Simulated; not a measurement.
GaSn3: the effect of target pressure

The system is GaSn3.

```
Sn Ga
1.0
    -2.27240    2.27240    4.91073
     2.27240   -2.27240    4.91073
     2.27240    2.27240   -4.91073
Sn Ga
3 1
Direct
  0.50000 0.50000 0.00000
  0.25000 0.75000 0.50000
  0.75000 0.25000 0.50000
  0.00000 0.00000 0.00000
```

The cell comes from a database or a generator and needn't be the stable form of this composition.

Alike in all runs:

- Program: an electronic-structure code
- Task: relaxation of cell and atoms
- Functional: PBE
- Potentials or basis: built-in PAW
- Cutoff: 420 eV (not typed: the program's choice for these potentials)
- k mesh: 8 × 8 × 8
- Occupations: fermi-dirac, width 0.05 eV
- Spin: no spin polarisation

Each run relaxes the cell or the atoms first.

| target pressure | relaxed volume (Å³/atom) |
| --- | --- |
| 0 GPa | ? |
| 2 GPa | 25.12 |
| 5 GPa | 23.88 |
| 10 GPa | 22.41 |
| 20 GPa | 20.41 |
| 30 GPa | 19.10 |

What does the run with target pressure 0 GPa give?

Relaxed volume 26.12 Å³/atom.

Worked out: In Murnaghan's law V^(-B') rises as a straight line in P. The other rows fit best with B' = 4.2, V0 = 26.13 Å³/atom and B0 = 46 GPa, which gives 26.13 Å³/atom at 0 GPa, against the run's 26.12.

Caveats: the plane-wave basis is chosen anew once the cell has moved, so the energies of steps on either side of that aren't comparable; the volume moved by over 15 % (some runs).

Run times: 6 timed runs behind this (PBE cell relaxation; inputs of 4 atoms) took 69 s to 2.1 min of wall time each (median 87 s), on 2 threads of Arm Neoverse V1. Launch command: `dft run input.yaml --threads 2 --pin off --max-ram 5632MiB --backend cpu --events-out ev --progress --plain --runs-dir out`. The hosts were shared, and the program was a development build.
